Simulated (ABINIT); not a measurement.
# InRh (Pm-3m) in ABINIT: further runs

The runs below take InRh through equation of state, with PBE.

Program: ABINIT 10.8.3 (patched build). These are calculated values, not measurements. Logs are shortened: lines on timing, memory, paths and dates and some standing lists are left out, and cuts for length are marked. The log counts tension as positive stress, the text compression.

## Step 1: The structure

It takes space group Pm-3m (No. 221, cubic). Conventional cell: a = 3.196 Å, b = 3.196 Å, c = 3.196 Å, α = 90.00°, β = 90.00°, γ = 90.00°. In (site symmetry m-3m) is surrounded by 8 Rh at 2.77 Å. Rh (site symmetry m-3m) is surrounded by 8 In at 2.77 Å.

## Step 2: Equation of state, PBE

File run.abi:

```
# Datasets: one volume each
ndtset 7
getwfk -1
scalecart1 3*0.9795861087
scalecart2 3*0.9864848297
scalecart3 3*0.9932883884
scalecart4 3*1.0000000000
scalecart5 3*1.0066227096
scalecart6 3*1.0131594038
scalecart7 3*1.0196128224

# Pseudopotentials
pp_dirpath "./"
pseudos "In.upf, Rh.upf"

# Structure
acell 6.0395646943 6.0395646943 6.0395646943
rprim
     1.0000000000     0.0000000000     0.0000000000
     0.0000000000     1.0000000000     0.0000000000
     0.0000000000     0.0000000000     1.0000000000
ntypat 2
znucl 49 45
natom 2
typat 1 2
xred
     0.5000000000     0.5000000000     0.5000000000
     0.0000000000     0.0000000000     0.0000000000

# Plane-wave basis
ecut 46.0

# k points
kptopt 1
ngkpt 8 8 8
nshiftk 1
shiftk 0.0 0.0 0.0

# Exchange and correlation
ixc 11

# Bands and occupations
nband 19
occopt 3
tsmear 0.05 eV

# SCF cycle
nstep 100
tolvrs 1.0e-10

# Output
iomode 3
prtwf 1
prtden 0
prteig 0
prtebands 0
enunit 1
```

Potentials or basis: unnamed-code NC PBE.

Started as:

```bash
> abinit run.abi > log 2>&1
```

run.abo:

```text
[... set-up lines left out ...]
 ETOT  1  -183.31845747476    -1.833E+02 5.125E-01 1.657E+02
 ETOT  2  -183.50052371883    -1.821E-01 4.615E-02 1.271E+03
 ETOT  3  -183.69527923108    -1.948E-01 3.199E-02 7.245E+01
 ETOT  4  -183.70664838490    -1.137E-02 9.659E-03 8.200E-02
 ETOT  5  -183.70666459755    -1.621E-05 8.779E-03 2.527E-02
 ETOT  6  -183.70666807284    -3.475E-06 2.671E-03 1.111E-03
 ETOT  7  -183.70666819593    -1.231E-07 2.048E-03 9.089E-05
 ETOT  8  -183.70666820961    -1.368E-08 1.240E-03 1.542E-08
 ETOT  9  -183.70666820963    -2.055E-11 8.507E-04 1.022E-10
 ETOT 10  -183.70666820963    -3.865E-12 6.279E-04 2.727E-10
 ETOT 11  -183.70666820963     8.242E-13 4.054E-04 2.370E-12

 At SCF step   11       vres2   =  2.37E-12 < tolvrs=  1.00E-10 =>converged.

 Cartesian components of stress tensor (hartree/bohr^3)
  sigma(1 1)= -6.67775742E-04  sigma(3 2)=  0.00000000E+00
  sigma(2 2)= -6.67775742E-04  sigma(3 1)=  0.00000000E+00
  sigma(3 3)= -6.67775742E-04  sigma(2 1)=  0.00000000E+00

--- !ResultsGS
iteration_state: {dtset: 1, }
comment   : Summary of ground state results
lattice_vectors:
- [  5.9162737,   0.0000000,   0.0000000, ]
- [  0.0000000,   5.9162737,   0.0000000, ]
- [  0.0000000,   0.0000000,   5.9162737, ]
lattice_lengths: [   5.91627,    5.91627,    5.91627, ]
lattice_angles: [ 90.000,  90.000,  90.000, ] # degrees, (23, 13, 12)
lattice_volume:   2.0708315E+02
convergence: {deltae:  8.242E-13, res2:  2.370E-12, residm:  4.054E-04, diffor: null, }
etotal    :  -1.83706668E+02
entropy   :   0.00000000E+00
fermie    :   5.37164731E-01
cartesian_stress_tensor: # hartree/bohr^3
- [ -6.67775742E-04,   0.00000000E+00,   0.00000000E+00, ]
- [  0.00000000E+00,  -6.67775742E-04,   0.00000000E+00, ]
- [  0.00000000E+00,   0.00000000E+00,  -6.67775742E-04, ]
pressure_GPa:   1.9647E+01
xred      :
- [  5.0000E-01,   5.0000E-01,   5.0000E-01, In]
- [  0.0000E+00,   0.0000E+00,   0.0000E+00, Rh]
cartesian_forces: # hartree/bohr
[... 957 lines left out ...]
--- !EnergyTerms
iteration_state     : {dtset: 7, }
comment             : Components of total free energy in Hartree
kinetic             :  8.09944008911912E+01
hartree             :  3.41727667801972E+01
xc                  : -3.90380302144223E+01
Ewald energy        : -1.34291427104244E+02
psp_core            :  5.38414626371883E+00
local_psp           : -1.27605392160418E+02
non_local_psp       : -3.32912969932841E+00
internal            : -1.83712665243305E+02
'-kT*entropy'       : -4.10935433122242E-04
total_energy        : -1.83713076178739E+02
total_energy_eV     : -4.99908747433698E+03
band_energy         : -8.96292258383382E+00
...

 Cartesian components of stress tensor (hartree/bohr^3)
  sigma(1 1)=  9.46546655E-05  sigma(3 2)=  0.00000000E+00
  sigma(2 2)=  9.46546655E-05  sigma(3 1)=  0.00000000E+00
  sigma(3 3)=  9.46546655E-05  sigma(2 1)=  0.00000000E+00

-Cartesian components of stress tensor (GPa)         [Pressure= -2.7848E+00 GPa]
- sigma(1 1)=  2.78483641E+00  sigma(3 2)=  0.00000000E+00
- sigma(2 2)=  2.78483641E+00  sigma(3 1)=  0.00000000E+00
- sigma(3 3)=  2.78483641E+00  sigma(2 1)=  0.00000000E+00

== END DATASET(S) ==============================================================
================================================================================

 -outvars: echo values of variables after computation  --------
            acell      6.0395646943E+00  6.0395646943E+00  6.0395646943E+00 Bohr
           etotal1    -1.8370666821E+02
           etotal2    -1.8370923731E+02
           etotal3    -1.8371111153E+02
           etotal4    -1.8371236772E+02
           etotal5    -1.8371307410E+02
           etotal6    -1.8371329176E+02
           etotal7    -1.8371307618E+02
            fcart1    -0.0000000000E+00 -0.0000000000E+00 -0.0000000000E+00
                      -0.0000000000E+00 -0.0000000000E+00 -0.0000000000E+00
            fcart2    -0.0000000000E+00 -0.0000000000E+00 -0.0000000000E+00
                      -0.0000000000E+00 -0.0000000000E+00 -0.0000000000E+00
            fcart3    -0.0000000000E+00 -0.0000000000E+00 -0.0000000000E+00
                      -0.0000000000E+00 -0.0000000000E+00 -0.0000000000E+00
            fcart4    -0.0000000000E+00 -0.0000000000E+00 -0.0000000000E+00
                      -0.0000000000E+00 -0.0000000000E+00 -0.0000000000E+00
            fcart5    -0.0000000000E+00 -0.0000000000E+00 -0.0000000000E+00
                      -0.0000000000E+00 -0.0000000000E+00 -0.0000000000E+00
            fcart6    -0.0000000000E+00 -0.0000000000E+00 -0.0000000000E+00
                      -0.0000000000E+00 -0.0000000000E+00 -0.0000000000E+00
            fcart7    -0.0000000000E+00 -0.0000000000E+00 -0.0000000000E+00
                      -0.0000000000E+00 -0.0000000000E+00 -0.0000000000E+00
            rprim1     9.7958610870E-01  0.0000000000E+00  0.0000000000E+00
                       0.0000000000E+00  9.7958610870E-01  0.0000000000E+00
                       0.0000000000E+00  0.0000000000E+00  9.7958610870E-01
            rprim2     9.8648482970E-01  0.0000000000E+00  0.0000000000E+00
                       0.0000000000E+00  9.8648482970E-01  0.0000000000E+00
                       0.0000000000E+00  0.0000000000E+00  9.8648482970E-01
            rprim3     9.9328838840E-01  0.0000000000E+00  0.0000000000E+00
                       0.0000000000E+00  9.9328838840E-01  0.0000000000E+00
                       0.0000000000E+00  0.0000000000E+00  9.9328838840E-01
            rprim4     1.0000000000E+00  0.0000000000E+00  0.0000000000E+00
                       0.0000000000E+00  1.0000000000E+00  0.0000000000E+00
                       0.0000000000E+00  0.0000000000E+00  1.0000000000E+00
            rprim5     1.0066227096E+00  0.0000000000E+00  0.0000000000E+00
                       0.0000000000E+00  1.0066227096E+00  0.0000000000E+00
                       0.0000000000E+00  0.0000000000E+00  1.0066227096E+00
            rprim6     1.0131594038E+00  0.0000000000E+00  0.0000000000E+00
                       0.0000000000E+00  1.0131594038E+00  0.0000000000E+00
                       0.0000000000E+00  0.0000000000E+00  1.0131594038E+00
            rprim7     1.0196128224E+00  0.0000000000E+00  0.0000000000E+00
                       0.0000000000E+00  1.0196128224E+00  0.0000000000E+00
                       0.0000000000E+00  0.0000000000E+00  1.0196128224E+00
           strten1    -6.6777574171E-04 -6.6777574171E-04 -6.6777574171E-04
                       0.0000000000E+00  0.0000000000E+00  0.0000000000E+00
           strten2    -5.0070517311E-04 -5.0070517311E-04 -5.0070517311E-04
                       0.0000000000E+00  0.0000000000E+00  0.0000000000E+00
           strten3    -3.5207736157E-04 -3.5207736157E-04 -3.5207736157E-04
                       0.0000000000E+00  0.0000000000E+00  0.0000000000E+00
           strten4    -2.1984645994E-04 -2.1984645994E-04 -2.1984645994E-04
                       0.0000000000E+00  0.0000000000E+00  0.0000000000E+00
           strten5    -1.0224667752E-04 -1.0224667752E-04 -1.0224667752E-04
                       0.0000000000E+00  0.0000000000E+00  0.0000000000E+00
           strten6     2.2068936951E-06  2.2068936951E-06  2.2068936951E-06
                       0.0000000000E+00  0.0000000000E+00  0.0000000000E+00
           strten7     9.4654665498E-05  9.4654665498E-05  9.4654665498E-05
                       0.0000000000E+00  0.0000000000E+00  0.0000000000E+00
           xangst1     1.5653786006E+00  1.5653786006E+00  1.5653786006E+00
                       0.0000000000E+00  0.0000000000E+00  0.0000000000E+00
           xangst2     1.5764027568E+00  1.5764027568E+00  1.5764027568E+00
                       0.0000000000E+00  0.0000000000E+00  0.0000000000E+00
           xangst3     1.5872748436E+00  1.5872748436E+00  1.5872748436E+00
                       0.0000000000E+00  0.0000000000E+00  0.0000000000E+00
           xangst4     1.5979999989E+00  1.5979999989E+00  1.5979999989E+00
                       0.0000000000E+00  0.0000000000E+00  0.0000000000E+00
           xangst5     1.6085830888E+00  1.6085830888E+00  1.6085830888E+00
                       0.0000000000E+00  0.0000000000E+00  0.0000000000E+00
           xangst6     1.6190287262E+00  1.6190287262E+00  1.6190287262E+00
                       0.0000000000E+00  0.0000000000E+00  0.0000000000E+00
           xangst7     1.6293412891E+00  1.6293412891E+00  1.6293412891E+00
                       0.0000000000E+00  0.0000000000E+00  0.0000000000E+00
             xred      5.0000000000E-01  5.0000000000E-01  5.0000000000E-01
                       0.0000000000E+00  0.0000000000E+00  0.0000000000E+00
 Calculation completed.
```

Wall time 7.1 min (1 thread of Intel Xeon Platinum 8488C (Sapphire Rapids), shared host); peak memory 0.13 GiB.

Results:

* Equilibrium volume: 16.97 Å³/atom
* Bulk modulus: 151 GPa
* Pressure derivative of the bulk modulus: 5.1

Energy against volume, from the lowest point:
```csv
volume (Å³/atom),energy (meV/atom)
15.343,90.12
15.670,55.16
15.996,29.66
16.323,12.57
16.649,2.96
16.976,0.00
17.302,2.93
```

Caveat: pressures at fixed basis lie under the slope of the energies. Zero-point motion and thermal expansion aren't in these numbers.

## Step 3: Equation of state, PBE

run.abi, as its differences from that of step 2:

```diff
@@ -13,3 +13,3 @@
 pp_dirpath "./"
-pseudos "In.upf, Rh.upf"
+pseudos "49_In_13_2.5_3.1_pbe_n_v1.0.psp8, 45_Rh_17_1.9_2.4_pbe_n_v1.0.psp8"
 
@@ -30,3 +30,3 @@
 # Plane-wave basis
-ecut 46.0
+ecut 26.0
```

Potentials or basis: SPMS NC PBE v1.0.

Started as:

```bash
> abinit run.abi > log 2>&1
```

Wall time 2.1 min (1 thread of Intel Xeon Platinum 8488C (Sapphire Rapids), shared host); peak memory 0.1 GiB.

Results (log left out):

```yaml
Equilibrium_volume: 17.02 Å³/atom
Bulk_modulus: 151 GPa
Pressure_derivative_of_the_bulk_modulus: 5.1
```

Energy against volume, from the lowest point:
```
volume (Å³/atom)  energy (meV/atom)
          15.343              95.94
          15.670              59.59
          15.996              32.82
          16.323              14.57
          16.649               3.91
          16.976               0.00
          17.302               2.07
```

Caveat: pressures at fixed basis lie under the slope of the energies.

## Step 4: Equation of state, PBE

run.abi, as its differences from that of step 3:

```diff
@@ -13,3 +13,3 @@
 pp_dirpath "./"
-pseudos "49_In_13_2.5_3.1_pbe_n_v1.0.psp8, 45_Rh_17_1.9_2.4_pbe_n_v1.0.psp8"
+pseudos "In.GGA_PBE-JTH.xml, Rh.GGA_PBE-JTH.xml"
 
@@ -30,3 +30,5 @@
 # Plane-wave basis
-ecut 26.0
+ecut 22.0
+pawecutdg 44.0
+pawxcdev 0
 
@@ -48,3 +50,3 @@
 nstep 100
-tolvrs 1.0e-10
+tolvrs 1.0e-9
```

Potentials or basis: JTH PAW PBE v2.0.

Started as:

```bash
> abinit run.abi > log 2>&1
```

Wall time 2.2 min (1 thread of Intel Xeon Platinum 8488C (Sapphire Rapids), shared host); peak memory 0.15 GiB.

The run converged. Its results:

- Equilibrium volume: 16.95 Å³/atom
- Bulk modulus: 157 GPa
- Pressure derivative of the bulk modulus: 4.2

Energy against volume, from the lowest point:
```tsv
volume (Å³/atom)	energy (meV/atom)
15.343	88.73
15.670	54.28
15.996	29.20
16.323	11.99
16.649	2.64
16.976	0.00
17.302	3.27
```

Caveat: pressures at fixed basis lie under the slope of the energies. PBE usually gives volumes a little too large and moduli too small.

## Step 5: Overview

| potentials or basis | cutoff (eV) | fine-grid cutoff | V0 of scaled cells (Å³/atom) | B0 (GPa) |
| --- | --- | --- | --- | --- |
| unnamed-code NC PBE | 1252 | - | 16.97 | 151 |
| SPMS NC PBE v1.0 | 707 | - | 17.02 | 151 |
| JTH PAW PBE v2.0 | 599 | 1197.3 eV | 16.95 | 157 |

Alike in all rows: task equation of state; level PBE; no spin polarisation; cell as given; k mesh 8 × 8 × 8; smearing fermi-dirac 0.05 eV.

Caveats: pressures at fixed basis lie under the slope of the energies.

Total energies depend on the potentials used, so only differences within one code and one set of settings carry meaning.
